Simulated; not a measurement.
# AlP under changes of volume

One of the cells (20.246 Å³/atom); the others are scaled copies at fixed shape and fractional positions:

```
P Al
1.0
     0.00000    2.72550    2.72550
     2.72550    0.00000    2.72550
     2.72550    2.72550    0.00000
P Al
1 1
Direct
  0.75000 0.75000 0.75000
  0.00000 0.00000 0.00000
```

| Quantity | Value |
| --- | --- |
| Program | unnamed code |
| Functional | RPBE |
| Dispersion | D3(BJ) |
| Potentials or basis | built-in PAW |
| Cutoff | 420 eV (not typed: the program's choice for these potentials) |
| k mesh | 8 × 8 × 8 |
| Occupations | cold, width 0.05 eV |
| Spin | no spin polarisation |

```tsv
volume (Å³/atom)	energy over the lowest point (meV/atom)	pressure (GPa)	gap on the mesh (eV)
19.031	0.00	-1.0	1.51
19.436	5.08	-3.0	1.56
19.841	14.75	-4.7	1.61
20.246	28.55	-6.2	1.65
20.651	?	?	?
21.056	66.91	-8.9	1.73
21.461	90.74	-10.0	1.77
```

Question: What does the run at 20.651 Å³/atom give?

Answer: Energy over the lowest point 46.06 meV/atom; pressure -7.6 GPa; gap on the mesh 1.69 eV.

Worked out: A Birch-Murnaghan fit of order 3 (a polynomial in V^(-2/3)) to the other rows has its minimum at 18.83 Å³/atom, just outside them, with B0 = V·E''(V) = 99 GPa and B' = 4.0. It gives 46.06 meV/atom at 20.651 Å³/atom, against the run's 46.06, and -dE/dV = -7.6 GPa, against -7.6. A straight line through the other rows of the gap, of slope 2.14 eV per unit of ln V, gives 1.69 eV, against the run's 1.69.

Energies are extrapolated to zero smearing.

Caveats: the PAW data sets come from PBE, with cores solved anew for the run's functional, which leaves a small shift of forces and pressure.

A mesh can miss the band edges.

Cost: 7 timed runs behind this (RPBE+D3(BJ) single point; inputs of 2 atoms) took 1.1 to 1.5 s of wall time each (median 1.2 s), on one thread of Arm Neoverse V2. Launch command: `dft run input.yaml --threads 1 --pin off --max-ram 2560MiB --backend cpu --events-out ev --progress --plain --runs-dir out`. The hosts were shared, and the program was a development build.
